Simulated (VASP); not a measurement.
# Find the fault: Si, partial densities of the band edges

Si, Fd-3m (no. 227), 2 atoms in the cell. PBE, partial densities of the band edges; PAW potentials Si (PBE set).

VASP stops with «One or more kpoints passed in KPUSE are larger than the total number of kpoints in WAVECAR. Please adjust your input and restart».

The input:

INCAR.step1:
```
SYSTEM = Si
PREC = Accurate
ENCUT = 500
EDIFF = 1E-6
ISMEAR = 0
SIGMA = 0.02
LASPH = .True.
LREAL = .False.
ALGO = Normal
NELM = 120
LWAVE = .True.
LCHARG = .False.
NBANDS = 11
KPAR = 2
GGA = PE
ISYM = -1
```

INCAR.step2, as INCAR.step1 but for:
```
- LWAVE = .True.
- KPAR = 2
+ ISTART = 1
+ LWAVE = .False.
+ LPARD = .True.
+ IBAND = 2 3 4
+ KPUSE = 99999
```

KPOINTS:
```
Automatic mesh
0
Gamma
  4 4 4
  0 0 0
```

POSCAR:
```
Si
1.0
    0.0000000000      2.7218511865      2.7218511865
    2.7218511865      0.0000000000      2.7218511865
    2.7218511865      2.7218511865      0.0000000000
Si
2
Direct
    0.5000000000      0.5000000000      0.5000000000
    0.7500000000      0.7500000000      0.7500000000
```

Commands (each step's output is kept before the next begins):
```
cat potpaw_PBE.64/Si/POTCAR > POTCAR
cp INCAR.step1 INCAR
mpirun -np 2 vasp_std > vasp.out
cp INCAR.step2 INCAR
mpirun -np 1 vasp_std > vasp.out
```

## Answer

Cause: k point index beyond the mesh.

Changes that mend it:
```
(step 2)
- KPUSE = 99999
+ KPUSE = 1
```
